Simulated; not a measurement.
**Al2SiO5 (Andalusite): properties at the relaxed cell**

One table from this session's results is given with a row withheld; the runs are named, their logs left out.

Computed with an electronic-structure code (DFT PBE, scalar-relativistic, plane waves, PAW, unless a step's input says otherwise).

## The starting structure

Symmetry: Pnnm, No. 58, orthorhombic system. The conventional cell has a = 7.881 Å, b = 7.981 Å, c = 5.613 Å, α = 90.00°, β = 90.00°, γ = 90.00°. Al (site symmetry 2) has 6 O at 1.84 to 2.11 Å as nearest neighbours. Al (site symmetry m) has 5 O at 1.83 to 1.92 Å as nearest neighbours. Si (site symmetry m) is surrounded by 4 O at 1.63 to 1.66 Å. O (site symmetry m) has 3 Al at 1.83 to 1.84 Å as nearest neighbours. O (site symmetry m) has 1 Si at 1.66 Å and 2 Al at 1.91 Å as nearest neighbours. O (site symmetry m) has 1 Si at 1.63 Å and 2 Al at 1.86 to 1.92 Å as nearest neighbours. O (site symmetry 1) has 1 Si at 1.65 Å and 2 Al at 1.83 to 2.11 Å as nearest neighbours.

Coordinates:

```cif
data_structure
_symmetry_space_group_name_H-M 'Pnnm'
_symmetry_Int_Tables_number 58
_cell_length_a 7.8809
_cell_length_b 7.9807
_cell_length_c 5.6129
_cell_angle_alpha 90.000
_cell_angle_beta 90.000
_cell_angle_gamma 90.000
_cell_volume 353.02
loop_
_atom_site_label
_atom_site_type_symbol
_atom_site_symmetry_multiplicity
_atom_site_Wyckoff_symbol
_atom_site_fract_x
_atom_site_fract_y
_atom_site_fract_z
_atom_site_occupancy
Al1 Al 4 e 0.00000 0.00000 0.24160 1
Al2 Al 4 g 0.87070 0.36062 0.00000 1
Si1 Si 4 g 0.24583 0.25247 0.00000 1
O1 O 4 g 0.07611 0.86302 0.00000 1
O2 O 4 g 0.07596 0.86363 0.50000 1
O3 O 4 g 0.10261 0.40062 0.00000 1
O4 O 8 h 0.23084 0.13447 0.23956 1
```

It is the result of an earlier relaxation at this level (volume 11.03 Å³/atom; gap on the mesh: 4.85 eV).

The first run:

input.yaml

```yaml
crystal:
  lattice:
    - [7.8808510282, 0.0, 0.0]
    - [0.0, 7.9807005229, 0.0]
    - [0.0, 0.0, 5.612917292]
  atoms:
    - { symbol: Al, position: [0.0, 0.0, 0.2416017172] }
    - { symbol: Al, position: [0.5, 0.5, 0.2583982828] }
    - { symbol: Al, position: [0.0, 0.0, 0.7583982828] }
    - { symbol: Al, position: [0.5, 0.5, 0.7416017172] }
    - { symbol: Al, position: [0.8707003532, 0.3606194821, 0.0] }
    - { symbol: Al, position: [0.1292996468, 0.6393805179, 0.0] }
    - { symbol: Al, position: [0.3707003532, 0.1393805179, 0.5] }
    - { symbol: Al, position: [0.6292996468, 0.8606194821, 0.5] }
    - { symbol: Si, position: [0.245827784, 0.2524705478, 0.0] }
    - { symbol: Si, position: [0.754172216, 0.7475294522, 0.0] }
    - { symbol: Si, position: [0.745827784, 0.2475294522, 0.5] }
    - { symbol: Si, position: [0.254172216, 0.7524705478, 0.5] }
    - { symbol: O, position: [0.076112024, 0.8630244097, 0.0] }
    - { symbol: O, position: [0.923887976, 0.1369755903, 0.0] }
    - { symbol: O, position: [0.576112024, 0.6369755903, 0.5] }
    - { symbol: O, position: [0.423887976, 0.3630244097, 0.5] }
    - { symbol: O, position: [0.0759617191, 0.8636309215, 0.5] }
    - { symbol: O, position: [0.9240382809, 0.1363690785, 0.5] }
    - { symbol: O, position: [0.5759617191, 0.6363690785, 0.0] }
    - { symbol: O, position: [0.4240382809, 0.3636309215, 0.0] }
    - { symbol: O, position: [0.1026107802, 0.4006240534, 0.0] }
    - { symbol: O, position: [0.8973892198, 0.5993759466, 0.0] }
    - { symbol: O, position: [0.6026107802, 0.0993759466, 0.5] }
    - { symbol: O, position: [0.3973892198, 0.9006240534, 0.5] }
    - { symbol: O, position: [0.2308351731, 0.1344692027, 0.239559142] }
    - { symbol: O, position: [0.7691648269, 0.8655307973, 0.239559142] }
    - { symbol: O, position: [0.7308351731, 0.3655307973, 0.260440858] }
    - { symbol: O, position: [0.2691648269, 0.6344692027, 0.260440858] }
    - { symbol: O, position: [0.7691648269, 0.8655307973, 0.760440858] }
    - { symbol: O, position: [0.2308351731, 0.1344692027, 0.760440858] }
    - { symbol: O, position: [0.2691648269, 0.6344692027, 0.739559142] }
    - { symbol: O, position: [0.7308351731, 0.3655307973, 0.739559142] }
basis:
  ecutwfc: 420
kpoints:
  mp_grid: { grid: [4, 4, 4] }
hamiltonian:
  xc: pbesol
scf:
  occupations: { method: gaussian, width: 0.02 }
output:
  forces: true
  stress: true
  eigenvalues: true
relax:
  adjacent_minimum: "off"
  f_tol: 0.005
  max_steps: 50
  cell: { stress_tol: 0.05 }
```

Started as:

```sh
dft run input.yaml --threads 8 --pin off --max-ram 22528MiB --backend cpu --events-out ev --progress --plain --runs-dir out
```

Steps of the session up to this table: The cell under PBEsol; Relaxing with PBE+D3(BJ); The cell under LDA; Relaxing with r2SCAN.

One table of the session follows, with a row left open; its other results are not shown here.

It belongs to the step «Relaxed cells side by side». 

```
functional  a (Å)  b (Å)  c (Å)  volume (Å³/atom)  gap on the mesh (eV)
       PBE  7.881  7.981  5.613             11.03                  4.85
    PBEsol      ?      ?      ?                 ?                     ?
PBE+D3(BJ)  7.812  7.934  5.590             10.83                  4.94
       LDA  7.718  7.841  5.531             10.46                  4.97
    r2SCAN  7.791  7.896  5.558             10.68                  5.67
```

Q: Estimate the row for PBEsol from the others.

As computed: a (Å): 7.800; b (Å): 7.916; c (Å): 5.580; volume (Å³/atom): 10.77; gap on the mesh (eV): 4.90. In the column «a (Å)» it lies between r2SCAN (7.791) and PBE+D3(BJ) (7.812).

Wall-clock times with 32 atoms in the input, where recorded: PBE cell relaxation, 28 s; PBEsol cell relaxation, 58 s; LDA cell relaxation, 64 s; PBE+D3(BJ) cell relaxation, 65 s; r2SCAN cell relaxation, 82 s. They ran on 8 threads of Intel Xeon 6975P-C (Granite Rapids). Each time covers all that its run computed. The hosts were shared, so the times are rough. The program was a development build.
